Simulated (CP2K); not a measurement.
NbC (Niobocarbide):

```
Nb C
1.0
     3.16013    0.00000    0.00000
     1.58007    2.73675    0.00000
     1.58007    0.91225    2.58024
Nb C
1 1
Direct
  0.00000 0.00000 0.00000
  0.50000 0.50000 0.50000
```

Base run:

```yaml
Program: CP2K 2026.2
Functional: r2SCAN
Potentials_or_basis: POTENTIAL_UZH Nb GTH-PBE-q13, C GTH-PBE-q4; TZVP-MOLOPT-PBE-GTH basis
Density_cutoff: 9184 eV
k_mesh: 10 × 10 × 10
Occupations: fermi-dirac, width 0.05 eV
Spin: no spin polarisation
```

Its results: band gap on the k mesh none (metal or under the smearing width); pressure 5.2 GPa.

Task: After a change of settings the same cell gave: band gap on the k mesh none (metal or under the smearing width); pressure 7.7 GPa. Which change was it?
A. functional from r2SCAN to PBEsol
B. functional from r2SCAN to revPBE
C. functional from r2SCAN to PW91
D. functional from r2SCAN to HLE16

Result: B.

Caveats: the potentials were made for another functional, which shifts forces and pressure; the basis of atomic orbitals isn't converged, which shifts pressures, moduli and gaps.

Runs at the PBE level aren't shown here.

Cost: 6 timed runs behind this (inputs of 2 atoms) took 71 s to 2.7 min of wall time each (median 76 s), on one thread of Intel Xeon 6975P-C (Granite Rapids). Of these: revPBE single point, 73 s; PBEsol single point, 75 s; HLE16 single point, 81 s; r2SCAN single point, 2.7 min. This isn't a like-for-like benchmark. The hosts were shared with other jobs.
